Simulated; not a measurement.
**YS: what changed settings do**

The reference input for the program (plane-wave DFT with PAW):

```yaml
crystal:
  lattice:
    - [0.0, 2.74365, 2.74365]
    - [2.74365, 0.0, 2.74365]
    - [2.74365, 2.74365, 0.0]
  atoms:
    - { symbol: "Y", position: [0.5, 0.5, 0.5] }
    - { symbol: S, position: [0.0, 0.0, 0.0] }
basis:
  ecutwfc: 420
kpoints:
  mp_grid: { grid: [8, 8, 8] }
hamiltonian:
  xc: pbe
scf:
  occupations: { method: gaussian, width: 0.1 }
output:
  forces: true
  stress: true
  eigenvalues: true
```

Command:

```bash
dft run input.yaml --threads 1 --pin off --max-ram 1331MiB --backend cpu --events-out ev --progress --plain --runs-dir out
```

The run converges in 6 SCF iterations on 29 irreducible k-points: pressure 2.37 GPa, no gap.

The inputs are trials, many of them unsound on purpose. Their numbers show the effect of the settings and aren't properties of the material. Each trial's input is given as a difference from the reference's; energies are extrapolated to zero smearing where there is one, and pressure is positive in compression. Charged cells sit in a uniform background, and their pressures hang on that convention.

**Question.** Trial 1:

```diff
-basis:
-  ecutwfc: 420
+basis: {}
 kpoints:
-  mp_grid: { grid: [8, 8, 8] }
+  mp_grid: { grid: [4, 8, 5] }
 hamiltonian:
-  xc: pbe
+  xc: rpbe
 scf:
-  occupations: { method: gaussian, width: 0.1 }
+  occupations: { method: cold, width: 0.025 }
+  lower_state_search: "off"
+  convergence: { dr2_threshold: "1e-12 eV" }
```

What happens?

**Answer.** The run converges in 10 SCF iterations on 82 irreducible k-points: pressure 4.61 GPa, no gap. It warns that the mesh lowers the symmetry.

**Question.** Trial 2:

```diff
 kpoints:
-  mp_grid: { grid: [8, 8, 8] }
+  mp_grid: { grid: [4, 4, 4] }
```

What happens?

**Answer.** The run converges in 8 SCF iterations on 8 irreducible k-points: energy 7.06 meV per atom below the reference, pressure 2.38 GPa, no gap.

**Question.** Trial 3:

```diff
 basis:
+  xc_grid: 2
 kpoints:
-  mp_grid: { grid: [8, 8, 8] }
+  mp_grid: { grid: [1, 1, 1], shift: [0.5, 0.5, 0] }
 scf:
+  mixing: { ndim: 1, preconditioner: none }
+  initial_density: { chi_scale: 0, normalization: atom }
+  max_iter: 91
```

What happens?

**Answer.** The run converges in 13 SCF iterations on 1 irreducible k-point: energy 877 meV per atom above the reference, pressure 21.73 GPa, no gap.

**Question.** Trial 4:

```diff
 hamiltonian:
+  hubbard: { sites: [{ species: "Y", l: d, u_eff: 8.2 }], projectors: atomic }
 scf:
+  max_iter: 98
+relax:
+  adjacent_minimum: "off"
+  f_tol: 0.02
+elastic: {}
```

What happens?

**Answer.** The program refuses the input:

```text
Error: YAML parse error: relax, elastic: an input makes one kind of run: give each of these sections an input of its own (the manual's quickstart, § A run on a saved structure, says how one follows another)
```

Next try, with these keys changed back:

```diff
-relax:
-  adjacent_minimum: "off"
-  f_tol: 0.02
-elastic: {}
```

The run converges in 8 SCF iterations on 29 irreducible k-points: pressure 8.13 GPa, no gap. It warns that the count of filled bands differs between k-points. Under a U the state reached may not be the lowest.

**Question.** Trial 5:

```diff
-basis:
-  ecutwfc: 420
+basis: {}
 kpoints:
-  mp_grid: { grid: [8, 8, 8] }
+  mp_grid: { kspacing: 0.57 }
 hamiltonian:
+  pseudopotentials: { kind: nc }
 scf:
-  occupations: { method: gaussian, width: 0.1 }
+  occupations: { method: tetrahedron }
+  convergence: { dr2_threshold: "1e-10 eV" }
```

How does this run end?

**Answer.** The run converges in 8 SCF iterations on 8 irreducible k-points: at 980 eV, the cutoff that these potentials take when none is typed, pressure 1.95 GPa, no gap. It warns that the printed bands weren't solved further after the SCF; that forces and stress under tetrahedra may miss the energy's slope.

**Question.** Trial 6:

```diff
+total_charge: -0.1
 kpoints:
-  mp_grid: { grid: [8, 8, 8] }
+  mp_grid: { grid: [8, 8, 8], shift: [0.25, 0.25, 0.25] }
```

What happens?

**Answer.** The run converges in 6 SCF iterations on 120 irreducible k-points: pressure 0.18 GPa (with the neutralising background of the charged cell), no gap. It warns that the mesh lowers the symmetry.

Wall-clock times with 2 atoms in the input, where recorded: PBE single point (5 runs), 1.1 to 6.9 s each; PBE+U single point, 4.2 s; RPBE single point, 6.6 s. They ran on one thread (processor not recorded). Each time covers all that its run computed. The program was a development build.
